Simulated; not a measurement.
## YN: where the heat goes in a short trajectory

These are results of DFT PBE, scalar-relativistic, plane waves, PAW, not measurements. The runs took a 420 eV cutoff, a shifted (0.5, 0.5, 0.5 steps) 2×2×2 mesh and Fermi–Dirac smearing (0.22 eV). The mesh is coarse. No spin polarisation.

16 atoms start on the lattice sites below (V = 255.2 Å³, 1.10 times the source cell's; static pressure -10.48 GPa, largest force component 0.00 eV/Å) with velocities drawn for 2600 K; Langevin thermostat aiming at the same temperature, at which the real crystal may have melted, fixed cell, 95 steps of 1 fs.

```xyz
16
Lattice="5.0344 0.0000 -5.0344 0.0000 5.0344 -5.0344 5.0344 5.0344 0.0000" Properties=species:S:1:pos:R:3 pbc="T T T"
Y     2.5172    2.5172   -5.0344
Y     5.0344    5.0344   -5.0344
Y     2.5172    0.0000   -2.5172
Y     5.0344    2.5172   -2.5172
Y     0.0000    2.5172   -2.5172
Y     2.5172    5.0344   -2.5172
Y     0.0000    0.0000    0.0000
Y     2.5172    2.5172    0.0000
N     5.0344    5.0344   -2.5172
N     2.5172    2.5172   -2.5172
N     5.0344    7.5516   -5.0344
N     2.5172    5.0344   -5.0344
N     7.5516    5.0344   -5.0344
N     5.0344    2.5172   -5.0344
N     7.5516    7.5516   -7.5516
N     5.0344    5.0344   -7.5516
```

```
t (fs) T (K) kinetic energy (meV/atom) potential energy over the first frame (meV/atom) P with the kinetic part (GPa)
   0.0   2438                      315.1                                               0.0                          -8.37
   6.0   2084                      269.3                                              27.9                          -7.95
  12.0   2119                      273.9                                              75.8                          -6.49
  18.0   1875                      242.4                                             120.1                          -5.04
  24.0   1535                      198.4                                             165.1                          -3.14
  30.0   1429                      184.8                                             211.0                          -1.12
  36.0   1624                      209.9                                             235.9                          -0.07
  42.0   1411                      182.3                                             233.1                          -0.27
  48.0   1712                      221.3                                             210.0                          -0.67
  54.0   1724                      222.8                                             200.4                          -1.19
  60.0   1874                      242.2                                             193.3                          -1.55
  66.0   2224                      287.5                                             223.5                          -1.13
  72.0   1868                      241.5                                             242.2                          -1.63
  78.0   1935                      250.2                                             222.1                          -2.52
  84.0   2251                      290.9                                             181.2                          -3.73
  90.0   2319                      299.7                                             161.6                          -4.49
```

T counts 3N degrees of freedom. Means over every step of the second half, not only the rows shown: T = 2019 K, kinetic energy 261.0 meV/atom, potential energy 201.8 meV/atom, P = -2.32 GPa.

Does the potential energy follow equipartition for harmonic vibrations?

In a harmonic crystal each vibration holds as much potential as kinetic energy on average; T is counted on all 3N degrees of freedom here, and the thermostat also drives the centre of mass, which has no potential energy, so the share is (N − 1)/N of the kinetic energy, 244.6 meV/atom. The run has 201.8, a ratio of 0.82. That is near one, as for a crystal vibrating about its sites. So short a run gives a rough mean. T is still well under the temperature that the thermostat aims for. Electronic entropy is part of the potential energy at this smearing.

Split the rise of pressure into the kinetic part and the rest. Can a thermal Grüneisen parameter be estimated?

The program counts the kinetic part as N k_B T/V = 1.75 GPa. The pressure lies 8.16 GPa over the static one in all, so the forces add 6.41 GPa. For a harmonic mode with ω ∝ V^(−γ) and an amplitude that scales with the cell, the forces add (2γ − 2/3)U/V, which needs no equipartition; when U equals the kinetic energy K, this and the kinetic part 2K/(3V) sum to the Mie–Grüneisen γE_th/V. With U = N × 201.8 meV, γ = 1/3 + V ΔP_forces/(2U) = 1.92, for harmonic vibrations a mean over the modes weighted by their potential energy, for uniform scaling of the cell (in a layered or otherwise anisotropic crystal this differs from γ under hydrostatic pressure). Most solids fall between 1 and 3, and tetrahedral, framework and layered ones often lower; anharmonic motion and pressure swings in a cell of 16 atoms make this value uncertain by tenths or more. The mean pressure differs by 2.0 GPa between the two halves of this window, worth 0.5 in γ, so slow motion isn't averaged out and the value is a rough guess.

Cost: 1 run of about 11 core-minutes (earlier runs that led there not counted), on Arm Neoverse V1 (shared hosts).